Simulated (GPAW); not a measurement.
LaSe:

```
La Se
1.0
     0.00000    3.03000    3.03000
     3.03000    0.00000    3.03000
     3.03000    3.03000    0.00000
La Se
1 1
Direct
  0.00000 0.00000 0.00000
  0.50000 0.50000 0.50000
```

```yaml
Program: GPAW 26.7.0
Task: relaxation of cell and atoms
Functional: PBE
Potentials_or_basis: GPAW PAW data sets (gpaw-data 1.2.1)
Cutoff: 800 eV
Basis: pw
k_mesh: 8 × 8 × 8
Occupations: fermi-dirac, width 0.05 eV
Spin: no spin polarisation
```

At the start: pressure 1.8 GPa; volume 27.82 Å³/atom.

Q: Where does the relaxation end?

A: Over 3 steps the energy falls by 3.6 meV/atom and the volume is 28.48 Å³/atom (+2.4 %); space group Fm-3m (No. 225, to 0.05 Å).

The path:
| step | energy change (eV) | largest force (eV/Å) | pressure (GPa) | volume (Å³) |
| --- | --- | --- | --- | --- |
| 1 | 0.0000 | 0.0000 | 1.76 | 55.64 |
| 2 | -0.0034 | 0.0000 | 1.26 | 56.00 |
| 3 | -0.0072 | 0.0000 | 0.04 | 56.97 |

Final structure:
```xyz
2
Lattice="0.0000 3.0540 3.0540 3.0540 0.0000 3.0540 3.0540 3.0540 0.0000" Properties=species:S:1:pos:R:3 pbc="T T T"
La    0.0000    0.0000    0.0000
Se    3.0540    3.0540    3.0540
```

Caveat: one-centre terms of the f shell are cut off; the real-space grid changes only in steps as the cell moves.

Run time: the PBE cell relaxation behind this (2 atoms in its input) needed 1.9 min of wall time on one thread of Arm Neoverse V1. The host was shared, so the time is rough.
